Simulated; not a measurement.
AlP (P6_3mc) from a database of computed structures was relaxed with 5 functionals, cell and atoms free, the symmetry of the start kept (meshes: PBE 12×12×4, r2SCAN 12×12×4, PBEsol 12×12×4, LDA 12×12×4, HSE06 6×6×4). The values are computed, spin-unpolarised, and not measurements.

The LDA result:
```cif
data_structure
_symmetry_space_group_name_H-M 'P6_3mc'
_symmetry_Int_Tables_number 186
_cell_length_a 3.8341
_cell_length_b 3.8341
_cell_length_c 6.2981
_cell_angle_alpha 90.000
_cell_angle_beta 90.000
_cell_angle_gamma 120.000
_cell_volume 80.18
loop_
_atom_site_label
_atom_site_type_symbol
_atom_site_symmetry_multiplicity
_atom_site_Wyckoff_symbol
_atom_site_fract_x
_atom_site_fract_y
_atom_site_fract_z
_atom_site_occupancy
Al1 Al 2 b 0.33333 0.66667 0.00015 1
P1 P 2 b 0.33333 0.66667 0.37485 1
```

It is hexagonal, P6_3mc (No. 186); conventional cell a = 3.834 Å, c = 6.298 Å, 20.05 Å³ an atom. Al has 4 P at 2.35–2.36 Å; P has 4 Al at 2.35–2.36 Å.

Task: How does the cell change with PBE?

Result: a = 3.888 Å, c = 6.381 Å; the volume differs by +4.2 % from LDA's. Around Al lie 4 P at 2.38–2.39 Å; around P lie 4 Al at 2.38–2.39 Å.

Task: How does the cell change with r2SCAN?

Result: a = 3.867 Å, c = 6.352 Å; the volume differs by +2.6 % from LDA's. Al has 4 P at 2.37–2.38 Å; P has 4 Al at 2.37–2.38 Å.

Task: Held at the r2SCAN cell, what mean stress do LDA and PBE find, and does its sign point to their own minimum?

Result: Yes. LDA -2.13 GPa, and its relaxed volume is -2.5 % from r2SCAN's; PBE +1.33 GPa, and its relaxed volume is +1.6 % from r2SCAN's. Compression counts positive, so a positive stress asks for a larger cell.

Wall-clock times with 4 atoms in the input: LDA single point, 2.2 s; PBE band structure, 2.7 s; LDA relaxation, 4.3 s; PBEsol relaxation, 4.6 s; PBE relaxation, 5.3 s; r2SCAN relaxation, 9.7 s; HSE06 relaxation, 50 s. They ran on 2 threads of AMD EPYC 9R45 (Zen 5). Launch command: `dft run input.yaml --threads 2 --pin off --max-ram 2211MiB --backend cpu --events-out ev --progress --plain --runs-dir out`. This isn't a like-for-like benchmark. The hosts were shared, and the program was a development build.
